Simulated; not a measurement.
Sr2NCl, DFT, PBEsol, all-electron PAW with datasets made for the crystal, scalar-relativistic, run on 1 thread of Arm Neoverse V1 on a shared host.

The cell is COD entry 1528370, as deposited and not checked against the literature; nothing was relaxed. The listed cell was then made from it by scaling, straining or moving an atom.

Command: `dft run input.yaml --threads 1 --pin off --max-ram 4096MiB --backend cpu --events-out ev --progress --plain --runs-dir out`

```yaml
crystal:
  lattice:
    - [1.9847408242, 1.1670923233, 6.9812341997]
    - [-1.903856411, 1.1476493371, 6.9617912136]
    - [0.0236040867, -2.2102531605, 6.9546745867]
  atoms:
    - { symbol: Sr, position: [0.2308, 0.2308, 0.2308] }
    - { symbol: Sr, position: [0.7692, 0.7692, 0.7692] }
    - { symbol: "N", position: [0.5, 0.5, 0.5] }
    - { symbol: Cl, position: [0.0, 0.0, 0.0] }
kpoints:
  mp_grid: { grid: [9, 9, 9] }
scf:
  occupations: { method: fermi_dirac, width: 0.02 }
hamiltonian:
  xc: pbesol
  pseudopotentials: { kind: all_electron, datasets: crystal }
output:
  forces: true
  stress: true
  eigenvalues: true
  efg: { contact_densities: true }
```

(1) How large is the problem that the program sets up?

(2) Estimate the wall time and the peak memory.

(3) And the same cell and mesh by PAW with the default files, asked for forces, stress, eigenvalues, efg, write_density, write_potential, elf, on the same hardware?

## Answers

(1) 365 irreducible k-points, 855 plane waves at Γ, 20 bands.

(2) 96 s of wall time for 10 SCF iterations, with a peak of 1.6 GiB. Times on shared machines scatter by tens of per cent.

(3) 51 s, peak memory 0.73 GiB.
